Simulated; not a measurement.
## A vibration from a frozen displacement in KCaF₃

Computed with DFT PBEsol, scalar-relativistic, plane waves, PAW. Settings: plane waves to 420 eV, k-mesh 6×6×6 (Γ-centred), Gaussian smearing 0.05 eV. No spin polarisation. Energies are free energies at this smearing, counted from the undisturbed cell; pressure is positive in compression.

Zero of the scan (as given, not relaxed at this level; it stands at -2.4 GPa, and it needn't be the usual structure):

```xyz
5
Lattice="4.4817 0.0000 0.0000 0.0000 4.4817 0.0000 0.0000 0.0000 4.4817" Properties=species:S:1:pos:R:3 pbc="T T T"
K     2.2409    2.2409    2.2409
Ca    0.0000    0.0000    0.0000
F     0.0000    2.2409    0.0000
F     0.0000    0.0000    2.2409
F     2.2409    0.0000    0.0000
```

Every F atom is moved by x along the Cartesian unit vector (0.577, 0.577, 0.577); the cell and all other atoms stay fixed. The cell's volume is 90.02 Å³; the moved atoms weigh 56.995 u together and the others 79.176 u. Some rows repeat others by symmetry and weren't run.

| x (Å) | ΔE (meV/cell) | total force on the moved atoms along the move (eV/Å) | pressure (GPa) |
| --- | --- | --- | --- |
| -0.5000 | 744.27 | 2.9990 | 3.0779 |
| -0.4375 | 568.24 | 2.6308 | 1.8611 |
| -0.3750 | 415.71 | 2.2489 | 0.7771 |
| -0.3125 | 287.23 | 1.8625 | -0.1607 |
| -0.2500 | 182.87 | 1.4776 | -0.9415 |
| -0.1875 | 102.37 | 1.0992 | -1.5569 |
| -0.1250 | 45.33 | 0.7275 | -2.0006 |
| -0.0625 | 11.30 | 0.3620 | -2.2684 |
| 0.0000 | 0.00 | 0.0000 | -2.3580 |
| 0.0625 | 11.30 | -0.3620 | -2.2684 |
| 0.1250 | 45.33 | -0.7275 | -2.0006 |
| 0.1875 | 102.37 | -1.0992 | -1.5569 |
| 0.2500 | 182.87 | -1.4776 | -0.9415 |
| 0.3125 | 287.23 | -1.8625 | -0.1607 |
| 0.3750 | 415.71 | -2.2489 | 0.7771 |
| 0.4375 | 568.24 | -2.6308 | 1.8611 |
| 0.5000 | 744.27 | -2.9990 | 3.0779 |

**Question.** What frequency belongs to this motion?

**Answer.** The force constant is k = −dF/dx = 5.792 eV/Å², from the parabola through x = -0.0625, 0 and 0.0625. In every cell the moved atoms swing against the rest, so the mass is μ = m₁m₂/(m₁ + m₂) = 33.140 u, and ν̃ = 521.5 cm⁻¹ × √(|k|/μ) = 218 cm⁻¹, at this cell's pressure of -2.4 GPa. The pattern needn't be a normal mode: ν̃² is then a weighted mean of the squared nonzero frequencies at the zone centre of this cell, taken without macroscopic field, so it lies between the lowest and the highest of them.

**Question.** How far does the harmonic law reach?

**Answer.** At x = -0.500 Å, kx²/2 = 724.00 meV against the computed 744.27 meV (+2.8 %): the well is still close to harmonic there.

**Question.** The pressure changes with x². What does that say about the frequency under compression?

**Answer.** With E = k(V)x²/2, k ∝ V^(−2γ) and x scaling with the cell as V^(1/3), P − P0 = −∂E/∂V = (2γ − 2/3) ΔE/V. At x = 0.1250 Å, V(P − P0) = 90.02 × 0.35735 / 160.2 eV = 200.78 meV and ΔE = 45.33 meV, so γ = 1/3 + V(P − P0)/(2ΔE) = 2.55. This is the Grüneisen parameter of the motion under uniform scaling of the cell: shrinking the cell evenly by 1 % in volume raises the frequency by about 2.55 %.

Many cubic perovskites lower their energy by tilts or polar distortions; a scan of this one displacement doesn't rule them out.

Time and hardware: 8 of the runs behind this (PBEsol single point; inputs of 5 atoms) took 2.5 to 6.2 s of wall time each (median 6.1 s), on one thread (processor not recorded). The program was a development build.
